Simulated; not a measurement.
Carriers in Si (Fd-3m)

```
CELL_PARAMETERS angstrom
0.00000 2.72209 2.72209
2.72209 0.00000 2.72209
2.72209 2.72209 0.00000
ATOMIC_POSITIONS crystal
Si 0.25000 0.25000 0.25000
Si 0.00000 0.00000 0.00000
```

The conventional cell has a = 5.444 Å, b = 5.444 Å, c = 5.444 Å, α = 90.00°, β = 90.00°, γ = 90.00°. Around Si (atom 1) lie 4 Si at 2.36 Å.

Computed, not measured; unless marked otherwise by r²SCAN, all-electron LAPW, scalar-relativistic. k mesh 8×8×8, fixed occupations, basis error target 1 meV/atom. The cell was relaxed by PAW under this functional.

Extrema are searched on a 12×12×12 mesh and refined by Newton steps; masses come from band slopes 0.005 Å⁻¹ away, 1/m* = (1/ħ²) d²E/dk², negative for holes (the finite step makes the lightest masses up to about 3 % heavy). k is in units of the reciprocal vectors.

Where are the band edges, and is the gap direct?

The valence maximum lies at Gamma (0.000, 0.000, 0.000) and the conduction minimum at (0.000, 0.419, 0.419), so the generalised Kohn-Sham gap of 0.774 eV is indirect; the least direct gap on the mesh is 2.742 eV.

What are the electron masses at the edge?

The principal masses are 0.191, 0.191, 0.932 mₑ. One valley has a density-of-states mass (m₁m₂m₃)^(1/3) = 0.324; 6 valleys give N^(2/3) times that, 1.07; the direction-averaged conductivity mass 3/Σ(1/mᵢ) is 0.26 mₑ.

Several bands lie at or near the hole edge, or its surface isn't an ellipsoid. What are the masses by direction?

```csv
direction,branch from the edge,its level at the point (eV from the edge),m*/mₑ
100,1,0.000,-0.253
100,2,0.000,-0.253
100,3,0.000,-0.172
110,1,0.000,-2.46
110,2,0.000,-0.253
110,3,0.000,-0.107
111,1,0.000,-0.629
111,2,0.000,-0.629
111,3,0.000,-0.0948
11-2,1,0.000,-0.803
11-2,2,0.000,-0.361
11-2,3,0.000,-0.103
```

Along the Cartesian direction 110 the conduction slope is 0.1203 eV·Å one step out. What is it four steps out, and what does that say?

0.4804 eV·Å, 3.995 times the first; a parabola would give 4, so the band is nearly parabolic here.

What electronic dielectric constant and refractive index follow from the same bands (independent particles)?

ε∞ = (12.02, 12.02, 12.02), so n ≈ √ε∞ = 3.47 (mean over directions) well under the gap and the normal reflectivity is ((n − 1)/(n + 1))² = 0.305. With the conductivity mass, a hydrogenic donor screened by ε∞ alone would bind by 13.6 eV × m*/ε∞² = 24 meV. Local fields, left out here, lower ε∞ by several per cent.

What gap does PAW give in the same cell?

0.770 eV, -4 meV from the LAPW value.

Cells strained by ±0.5 % (all lengths, zz alone, equal engineering shears γ in yz, zx, xy; ions relaxed) give deformation potentials. How do the edge levels move, in eV per unit strain against the centre of the top valence set?

```json
{"point": "Gamma", "k": "0.00 0.00 0.00", "side": "valence", "bands": "3", "level (eV)": "0.000", "d/dlnV": "0.00", "d/dε_zz": "0.00", "d/dγ": "0.00*", "split/ε_zz": "7.54", "split/γ": "13.89"}
{"point": "general", "k": "0.00 0.42 0.42", "side": "valence", "bands": "2", "level (eV)": "-2.887", "d/dlnV": "2.67", "d/dε_zz": "0.08", "d/dγ": "0.00", "split/ε_zz": "0.70", "split/γ": "13.21"}
{"point": "general", "k": "0.00 0.42 0.42", "side": "conduction", "bands": "1", "level (eV)": "0.774", "d/dlnV": "1.71", "d/dε_zz": "-1.42", "d/dγ": "0.00", "split/ε_zz": "–", "split/γ": "–"}
{"point": "general", "k": "0.42 0.42 0.00", "side": "valence", "bands": "2", "level (eV)": "-2.887", "d/dlnV": "2.67", "d/dε_zz": "7.83", "d/dγ": "0.00", "split/ε_zz": "0.00", "split/γ": "13.21"}
{"point": "general", "k": "0.42 0.42 0.00", "side": "conduction", "bands": "1", "level (eV)": "0.774", "d/dlnV": "1.71", "d/dε_zz": "7.99", "d/dγ": "0.00", "split/ε_zz": "–", "split/γ": "–"}
{"point": "X", "k": "-0.50 0.00 -0.50", "side": "valence", "bands": "2", "level (eV)": "-2.997", "d/dlnV": "2.75", "d/dε_zz": "0.10", "d/dγ": "0.00*", "split/ε_zz": "0.00", "split/γ": "13.29"}
{"point": "X", "k": "-0.50 0.00 -0.50", "side": "conduction", "bands": "2", "level (eV)": "0.923", "d/dlnV": "1.88", "d/dε_zz": "-0.93", "d/dγ": "0.00*", "split/ε_zz": "0.00", "split/γ": "15.34"}
{"point": "X", "k": "-0.50 -0.50 0.00", "side": "valence", "bands": "2", "level (eV)": "-2.997", "d/dlnV": "2.75", "d/dε_zz": "8.05", "d/dγ": "0.00*", "split/ε_zz": "0.00", "split/γ": "13.29"}
{"point": "X", "k": "-0.50 -0.50 0.00", "side": "conduction", "bands": "2", "level (eV)": "0.923", "d/dlnV": "1.88", "d/dε_zz": "7.50", "d/dγ": "0.00*", "split/ε_zz": "0.00", "split/γ": "15.34"}
{"point": "L", "k": "-0.50 0.00 0.00", "side": "valence", "bands": "2", "level (eV)": "-1.269", "d/dlnV": "0.93", "d/dε_zz": "0.93", "d/dγ": "-2.89", "split/ε_zz": "10.02", "split/γ": "6.22"}
{"point": "L", "k": "-0.50 0.00 0.00", "side": "conduction", "bands": "1", "level (eV)": "1.847", "d/dlnV": "-3.82", "d/dε_zz": "-3.81", "d/dγ": "-5.42", "split/ε_zz": "–", "split/γ": "–"}
{"point": "L", "k": "-0.50 -0.50 -0.50", "side": "valence", "bands": "2", "level (eV)": "-1.269", "d/dlnV": "0.93", "d/dε_zz": "0.93", "d/dγ": "8.67", "split/ε_zz": "10.02", "split/γ": "0.00"}
{"point": "L", "k": "-0.50 -0.50 -0.50", "side": "conduction", "bands": "1", "level (eV)": "1.847", "d/dlnV": "-3.82", "d/dε_zz": "-3.81", "d/dγ": "16.25", "split/ε_zz": "–", "split/γ": "–"}
```

For the triplet at Γ the single level moves against the pair by 3bε_zz and by 3√3 d (γ/2), so b = -2.51 eV and d = -5.35 eV.

Sets with another level within 0.15 eV are left out, since it mixes in under strain; the reference set stays in any case. Entries marked * vanish by symmetry to first order; what they show is the residue of the finite step. These cells use a basis error target of 0.5 meV/atom.

Known limits: semilocal gaps are low, and what follows the gap (onsets, screening, light masses) shifts with it; without spin-orbit coupling, bands that meet at the valence top are not the light and heavy holes of experiment; the frozen-core PAW files of the compared runs were fitted under PBE, their cores solved anew for this functional.

Time and hardware: 12 timed runs behind this (inputs of 2 atoms) needed 2.7 to 29 s of wall time each (median 7.6 s), on one thread of Arm Neoverse V2. Among them: r2SCAN band structure, 22 s. Launch command: `dft run input.yaml --threads 1 --pin off --max-ram 3072MiB --backend cpu --events-out ev --progress --plain --runs-dir out`. The hosts were shared, so the times are rough. The program was a development build.
